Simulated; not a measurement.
# In2Pt (Damiaoite) (Fm-3m): convergence with n extra bands

Aim: find how far n extra bands must go before the results for In2Pt (Damiaoite) settle, at PBE. This setting moves, with any that are tied to it; all else stays.

Program: an electronic-structure code. These are calculated values, not measurements. Logs are shortened: lines on timing, memory, paths and dates and some standing lists are left out, and cuts for length are marked.

**1. The structure**

It takes space group Fm-3m (No. 225, cubic). The conventional cell has a = 6.364 Å, b = 6.364 Å, c = 6.364 Å, α = 90.00°, β = 90.00°, γ = 90.00°. Pt (site symmetry m-3m) is surrounded by 8 In at 2.76 Å. In (site symmetry -43m) is surrounded by 4 Pt at 2.76 Å.

**2. With n extra bands 1**

Input file input.yaml:

```yaml
crystal:
  lattice:
    - [0.0, 3.182, 3.182]
    - [3.182, 0.0, 3.182]
    - [3.182, 3.182, 0.0]
  atoms:
    - { symbol: Pt, position: [0.0, 0.0, 0.0] }
    - { symbol: In, position: [0.75, 0.75, 0.75] }
    - { symbol: In, position: [0.25, 0.25, 0.25] }
hamiltonian:
  xc: pbe
  pseudopotentials: { kind: paw, level: accurate }
kpoints:
  mp_grid: { grid: [6, 6, 6] }
scf:
  occupations: { method: fermi_dirac, width: 0.05 }
  n_extra_bands: 1
output:
  forces: true
  stress: true
  eigenvalues: true
```

Potentials or basis: built-in PAW earlier set.

The run is started by

```console
$ dft run input.yaml --threads 2 --pin off --max-ram 5632MiB --backend cpu --events-out ev --progress --plain --runs-dir out
```

The log of the run:

```text
Warning: RAYON_NUM_THREADS=2 ignored (pool sized by the plan → 2); use --threads N
scf.n_extra_bands = 1 over 30 filled bands (N_el = 60.0): the run solves 31 bands
Engine: dft, aarch64-unknown-linux-gnu
Pseudopotentials: kind: paw, level: accurate
Pseudopotential: Pt, paw, valence charge 18, recommended cutoff 900 eV (high), Pt.paw
Pseudopotential: In, paw, valence charge 21, recommended cutoff 620 eV (normal), In.paw#accurate
Functional definition: PBE
  parameter kappa = 0.804
  parameter beta = 0.06672455060314922
  exchange = pbe_x(kappa = kappa, mu = beta*pi^2/3)
  correlation = pbe_c(beta = beta)
Crystal: 3 atoms, lattice volume = 64.436 Å³
Basis set: ecut = 900 eV, 3839 PW (Γ), exchange–correlation on 90×90×90 points (8 copies of the dense FFT grid, shifted against one another)
Bands: 31, of which v1, the nominal top of the filled ones, is band 30 counted from 1 (29 counted from 0)
Symmetry: 48 space group operations
Space group: Fm-3m (ITA 225), of the structure as read, at distance tolerance 4.0e-5 Å
k-points: 16 of 216
Non-local potential: Pt, projectors of the file, l = 0: 2, l = 1: 2, l = 2: 2, l = 3: 2
Non-local potential: In, projectors of the file, l = 0: 3, l = 1: 3, l = 2: 3, l = 3: 2
PAW form: soft (Blöchl's): semilocal exchange-correlation on the pseudo side does not see the compensation charge
PAW one-centre angular grid: Pt, 590 points (default); XC on 64 Gauss nodes
PAW one-centre angular grid: In, 590 points (default); XC on 64 Gauss nodes
Initial density: superposition of atomic densities (chi_scale 0.1, normalization cell, long waves kept (reshape's long-wave potential 0.00 eV rms))
[... 13 lines left out ...]
SCF 1 converged in 10 iterations: F = -30487.202304 eV  dr2 = 5.58e-9
SCF converged after 10 iterations
Free energy (F): -30487.202304 eV
Harris-Foulkes:  -30487.202304 eV  (|F-HF|=5.26e-9)
Internal energy: -30487.192451 eV  (E = F + TS)
E sigma→0 (E₀):  -30487.197377 eV
Entropy (-TS):   -0.009853 eV (-3.284 meV/atom)
Fermi energy:    15.426420 eV
--- Per-component energies (eV) ---
  E_band       = -1280.752149
  E_kinetic    = 1677.270459
  E_local      = -12553.242425  (includes V_loc(G=0)·N_el)
  E_nonlocal   = 3500.144668
  E_hartree    = 4290.025615
  E_xc         = -1618.022317
  E_vxc        = -753.661275  (∫ρ·V_xc dr)
  E_paw        = -17068.669487  (= ΣΔE_a, less E_core_relax)
  E_vpaw       = -1731.311985  (= ΣTr[D̂ρ^β], less what the cores' own moments, if any, meet on the grid)
  E_core_relax = -0.000023  (the energy of the cores' relaxation)
  E_aug_tail   = 0.000049  (compensation charges beyond the density's cutoff)
  E_ewald      = -8714.698991
  E_smearing   = -0.009853  (= −TS)
  E_closure    = -0.000000  (closes the sum)
  Σ components = -30487.202304   (vs F -30487.202304, Δ=0.00e0)
--- Forces (eV/Å), atoms counted from 1 ---
  atom   1  Pt    -0.00000000     0.00000000    -0.00000000
  atom   2  In     0.00000000    -0.00000000     0.00000000
  atom   3  In     0.00000000    -0.00000000     0.00000000
  max |Σ_I F_I| component: 4.63e-17 eV/Å
--- Stress (GPa, compression-positive) ---
        5.724151      -0.000000       0.000000
        0.000000       5.724151      -0.000000
        0.000000       0.000000       5.724151
  P = ⅓ Tr σ = 5.7242 GPa (57.242 kbar)
--- Band table (eV; the first three rows and the last of 16) ---
  k-point 0: bands = ["-99.8455", "-99.8445", "-82.9230", "-58.3256", "-58.3256", "-58.3256", "-58.3188", "-58.3188", "-58.3188", "-37.1028", "-37.1028", "-37.1028", "0.6730", "0.6730", "0.8624", "0.8624", "0.8624", "1.1866", "1.1866", "1.1866", "1.4202", "1.4202", "5.4988", "11.2045", "11.2045", "11.2045", "12.5732", "12.5732", "16.5163", "19.9096", "19.9096"]
  k-point 1: bands = ["-99.8455", "-99.8446", "-82.9230", "-58.3252", "-58.3252", "-58.3252", "-58.3193", "-58.3193", "-58.3193", "-37.1030", "-37.1028", "-37.1028", "0.7212", "0.7212", "0.8627", "0.8848", "0.8848", "1.1667", "1.1667", "1.1764", "1.3662", "1.3662", "5.8521", "10.8013", "11.3365", "11.3365", "12.5136", "12.5136", "16.0023", "17.7192", "18.6352"]
  k-point 2: bands = ["-99.8453", "-99.8448", "-82.9230", "-58.3240", "-58.3239", "-58.3239", "-58.3206", "-58.3206", "-58.3205", "-37.1033", "-37.1028", "-37.1028", "0.8526", "0.8526", "0.8961", "0.9456", "0.9456", "1.1104", "1.1104", "1.1191", "1.2242", "1.2242", "6.8442", "9.9665", "11.5589", "11.5589", "12.4949", "12.4949", "13.5190", "17.4446", "17.4446"]
  k-point 15: bands = ["-99.8451", "-99.8449", "-82.9231", "-58.3266", "-58.3264", "-58.3243", "-58.3203", "-58.3181", "-58.3179", "-37.1034", "-37.1030", "-37.1028", "0.7985", "0.8202", "0.8734", "0.9837", "1.0343", "1.0518", "1.0670", "1.1436", "1.1797", "1.3099", "9.5262", "9.7859", "10.2868", "11.6679", "12.3806", "12.6300", "12.6583", "13.3085", "14.3385"]
```

It took 3.6 s on 2 threads of Arm Neoverse V2, shared host; peak memory 0.47 GiB.

Results:

```
Free energy            : -30487.2023 eV
Pressure               : 5.7 GPa
Band gap on the k mesh : none (metal or under the smearing width)
```

**3. With n extra bands 2**

input.yaml: that of step 2 with these lines changed.

```diff
@@ -16,3 +16,3 @@
   occupations: { method: fermi_dirac, width: 0.05 }
-  n_extra_bands: 1
+  n_extra_bands: 2
 output:
```

Potentials or basis: built-in PAW earlier set.

The run is started by

```console
$ dft run input.yaml --threads 2 --pin off --max-ram 5632MiB --backend cpu --events-out ev --progress --plain --runs-dir out
```

Wall time 3 s (2 threads of Arm Neoverse V2, shared host); peak memory 0.47 GiB.

Results:

```
Free energy            : -30487.2023 eV
Pressure               : 5.7 GPa
Band gap on the k mesh : none (metal or under the smearing width)
```

**4. With n extra bands 4**

input.yaml: that of step 3 with these lines changed.

```diff
@@ -16,3 +16,3 @@
   occupations: { method: fermi_dirac, width: 0.05 }
-  n_extra_bands: 2
+  n_extra_bands: 4
 output:
```

The run is started by

```console
$ dft run input.yaml --threads 2 --pin off --max-ram 5632MiB --backend cpu --events-out ev --progress --plain --runs-dir out
```

Run time: 3.2 s. Hardware: 2 threads of Arm Neoverse V2, shared host; peak memory 0.47 GiB.

What came out:

```
Free energy            : -30487.2023 eV
Pressure               : 5.7 GPa
Band gap on the k mesh : none (metal or under the smearing width)
```

**5. With n extra bands 8**

input.yaml: that of step 4 with these lines changed.

```diff
@@ -16,3 +16,3 @@
   occupations: { method: fermi_dirac, width: 0.05 }
-  n_extra_bands: 4
+  n_extra_bands: 8
 output:
```

The run is started by

```console
$ dft run input.yaml --threads 2 --pin off --max-ram 5632MiB --backend cpu --events-out ev --progress --plain --runs-dir out
```

It took 3.4 s on 2 threads of Arm Neoverse V2, shared host; peak memory 0.48 GiB.

The run converged. Its results:

| Property | Result |
| --- | --- |
| Free energy | -30487.2023 eV |
| Pressure | 5.7 GPa |
| Band gap on the k mesh | none (metal or under the smearing width) |

**6. With n extra bands 16**

input.yaml: that of step 5 with these lines changed.

```diff
@@ -16,3 +16,3 @@
   occupations: { method: fermi_dirac, width: 0.05 }
-  n_extra_bands: 8
+  n_extra_bands: 16
 output:
```

Potentials or basis: built-in PAW earlier set.

The run is started by

```console
$ dft run input.yaml --threads 2 --pin off --max-ram 5632MiB --backend cpu --events-out ev --progress --plain --runs-dir out
```

It took 3.9 s on 2 threads of Arm Neoverse V2, shared host; peak memory 0.5 GiB.

Results (log left out):

| Item | Value |
| --- | --- |
| Free energy | -30487.2023 eV |
| Pressure | 5.7 GPa |
| Band gap on the k mesh | none (metal or under the smearing width) |

**7. With n extra bands 32**

input.yaml: that of step 6 with these lines changed.

```diff
@@ -16,3 +16,3 @@
   occupations: { method: fermi_dirac, width: 0.05 }
-  n_extra_bands: 16
+  n_extra_bands: 32
 output:
```

The run is started by

```console
$ dft run input.yaml --threads 2 --pin off --max-ram 5632MiB --backend cpu --events-out ev --progress --plain --runs-dir out
```

Run time: 5 s. Hardware: 2 threads of Arm Neoverse V2, shared host; peak memory 0.54 GiB.

It converged, with:

| Quantity | Value |
| --- | --- |
| Free energy | -30487.2023 eV |
| Pressure | 5.7 GPa |
| Band gap on the k mesh | none (metal or under the smearing width) |

**8. Result**

```csv
n extra bands,"energy less the tightest run, at zero smearing (meV/atom)",SCF cycles,CPU time (s),peak memory (GiB)
1,0.00,10,6.7,0.47
2,0.00,10,5.6,0.47
4,0.00,10,5.9,0.47
8,0.00,10,6.2,0.48
16,0.00,10,7.2,0.5
32,0.00,10,9.5,0.54
```

Against the tightest run, the energy stays within 1 meV/atom from 1 on. The tightest run that finished is the yardstick and may itself not be fully converged.
